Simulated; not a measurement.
**TiPbO$_{3}$: single run**

The input file (plane waves):

```yaml
crystal:
  lattice:
    - [3.94047337, 0.0, 3.94047337]
    - [0.0, 3.94047337, 0.0]
    - [3.94047337, 0.0, -3.94047337]
  atoms:
    - { symbol: Pb, position: [0.0, 0.0, 0.0] }
    - { symbol: Pb, position: [0.5, 0.0, 0.5] }
    - { symbol: Ti, position: [0.0, 0.5, 0.5] }
    - { symbol: Ti, position: [0.5, 0.5, 0.0] }
    - { symbol: O, position: [0.25, 0.5, 0.75] }
    - { symbol: O, position: [0.75, 0.5, 0.25] }
    - { symbol: O, position: [0.0, 0.0, 0.5] }
    - { symbol: O, position: [0.5, 0.0, 0.0] }
    - { symbol: O, position: [0.25, 0.5, 0.25] }
    - { symbol: O, position: [0.75, 0.5, 0.75] }
  symmetry: { tolerance: 0.0003 }
kpoints:
  mp_grid: { grid: [3, 5, 3], shift: [0, 0, 0] }
magnetization:
  spin_polarized: false
scf:
  occupations: { method: fermi_dirac }
  algorithm: density_mixing
hamiltonian:
  pseudopotentials: { kind: paw }
  xc: r2scan
  hubbard:
    projectors: all-electron-ortho-atomic
    sites: [{ species: Ti, l: d, u: 6.24, j: 0.48 }]
basis:
  ecutwfc: 500
  xc_grid: 3
output:
  forces: true
  stress: true
  eigenvalues: true
```

Run with:

```bash
dft run input.yaml --threads 1 --pin off --max-ram 2560MiB --backend cpu --events-out ev --progress --plain --runs-dir out
```

Origin of the cell: a database entry, scaled a little.

The smearing width isn't typed, so it takes its default of 0.1 eV.

Output (shortened):

```
SCF iter   1: F=—  HF=-32263.532375 eV  Δρ=9.08e-2  dr2=1.15e1  dr2_τ=1.46e0
SCF iter   2: F=—  HF=-32262.045674 eV  Δρ=4.25e-2  dr2=1.42e0  dr2_τ=4.85e-1  defer=16
SCF iter   3: F=—  HF=-32262.152964 eV  Δρ=2.20e-2  dr2=5.24e-1  dr2_τ=2.66e-2  defer=1
SCF iter   4: F=—  HF=-32262.209497 eV  Δρ=3.24e-3  dr2=1.06e-2  dr2_τ=1.43e-3  defer=1
SCF iter   5: F=—  HF=-32262.211075 eV  Δρ=9.17e-4  dr2=5.49e-4  dr2_τ=9.07e-5  defer=3
SCF iter   6: F=—  HF=-32262.211517 eV  Δρ=2.14e-4  dr2=5.07e-5  dr2_τ=5.37e-6  defer=3
SCF iter   7: F=—  HF=-32262.211516 eV  Δρ=5.77e-5  dr2=3.22e-6  dr2_τ=4.17e-7  defer=3
SCF iter   8: F=—  HF=-32262.211517 eV  Δρ=5.23e-5  dr2=2.74e-6  dr2_τ=3.55e-7  defer=3
SCF iter   9: F=-32262.211517 eV  HF=-32262.211517 eV  Δρ=6.64e-6  dr2=4.51e-8  dr2_τ=3.58e-9
SCF 1 converged in 9 iterations: F = -32262.211517 eV  dr2 = 4.51e-8
SCF converged after 9 iterations
Free energy (F): -32262.211517 eV
Harris-Foulkes:  -32262.211517 eV  (|F-HF|=1.23e-8)
Internal energy: -32262.211517 eV  (E = F + TS)
E sigma→0 (E₀):  -32262.211517 eV
Entropy (-TS):   -0.000000 eV (-0.000 meV/atom)
Fermi energy:    12.042756 eV
--- Per-component energies (eV) ---
  E_band       = -388.322907
  E_kinetic    = 2175.767723
  E_local      = -5091.956406  (includes V_loc(G=0)·N_el)
  E_nonlocal   = 984.250140
  E_hartree    = 1948.182953
  E_xc         = -1052.682045
  E_vxc        = -1201.425585  (∫ρ·V_xc dr)
  E_hubbard    = 8.806509  (on-site DFT+U / exact-exchange correction)
  E_vhub       = 6.271005  (the Hubbard potential's part of the band-sum identity)
  E_paw        = -23922.050858  (= ΣΔE_a)
  E_vpaw       = -1237.192550  (= ΣTr[D̂ρ^β])
  E_aug_tail   = 0.006488  (compensation charges beyond the density's cutoff)
  E_vtau       = 79.593123  (kinetic-family band-sum trace: ∫τ·v_τ [+ j·A + Jᵃ·Aᵃ] dr)
  E_ewald      = -7313.768466
  E_core_change = 1.232445  (= ΣΔE_core)
  E_smearing   = -0.000000  (= −TS)
  Σ components = -32262.211517   (vs F -32262.211517, Δ=0.00e0)
--- DFT+U+J on-site energies (Liechtenstein; fll double counting; per corrected site; eV) ---
  site 2 (l=d): U=6.2400  J=0.4800  Tr N=1.9691  E_int=10.364490  E_dc=5.961236  E_U=4.403254
  site 3 (l=d): U=6.2400  J=0.4800  Tr N=1.9691  E_int=10.364490  E_dc=5.961236  E_U=4.403254
--- Forces (eV/Å), atoms counted from 1 ---
  atom   1  Pb     0.000000    -0.000000     0.000000
  atom   2  Pb     0.000000    -0.000000    -0.000000
  atom   3  Ti     0.000000    -0.000000     0.000000
  atom   4  Ti     0.000000    -0.000000     0.000000
  atom   5  O      0.000000     0.000000     0.000000
  atom   6  O      0.000000     0.000000     0.000000
  atom   7  O      0.000000     0.000000     0.000000
  atom   8  O      0.000000     0.000000     0.000000
  atom   9  O      0.000000     0.000000     0.000000
  atom  10  O      0.000000     0.000000     0.000000
  max |Σ_I F_I| component: 0.0 eV/Å
--- Stress (GPa, compression-positive) ---
        1.399748       0.000000      -0.000000
        0.000000       1.592036      -0.000000
       -0.000000      -0.000000       1.399748
  P = ⅓ Tr σ = 1.4638 GPa (14.638 kbar)
Occupation matrices written to <dir>
```

Caveats: no spin-orbit coupling, though heavy elements are present.

It ran for 15 s on 1 thread of Arm Neoverse V1, on a shared host, peak memory 0.58 GiB, from the program's own first density.
